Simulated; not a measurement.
CuO (Tenorite):

```xyz
4
Lattice="2.3447 -1.7134 0.0000 2.3447 1.7134 0.0000 -0.8606 0.0000 5.0594" Properties=species:S:1:pos:R:3 pbc="T T T"
Cu    0.7420   -0.8457    2.5297
Cu    1.1723    0.8457    0.0000
O     1.6421    0.2841    3.8133
O     2.0724   -0.2841    1.2836
```

Base run:

| Quantity | Value |
| --- | --- |
| Program | unnamed code |
| Functional | PBE |
| Potentials or basis | all-electron LAPW, scalar-relativistic |
| Cutoff | 461 eV (chosen from the basis error) |
| Basis error allowed | 0.001 eV/atom |
| k mesh | 10 × 10 × 5 |
| Occupations | fermi-dirac, width 0.05 eV |
| Spin | no spin polarisation |

Its results: pressure 5.7 GPa; largest force 0.760 eV/Å.

Q: The run is repeated on the same cell with these changes: functional from PBE to r2SCAN; basis error allowed from 0.001 eV/atom to 0.002 eV/atom. What comes out?

A: Pressure -1.4 GPa; largest force 0.740 eV/Å.

Caveats: the run has no spin polarisation.

Wall-clock times with 4 atoms in the input: PBE single point, 87 s; r2SCAN band structure, 93 s. They ran on 2 threads of Arm Neoverse V2. The times give a sense of scale, and aren't a controlled comparison. The hosts were shared, so the times are rough. The program was a development build.
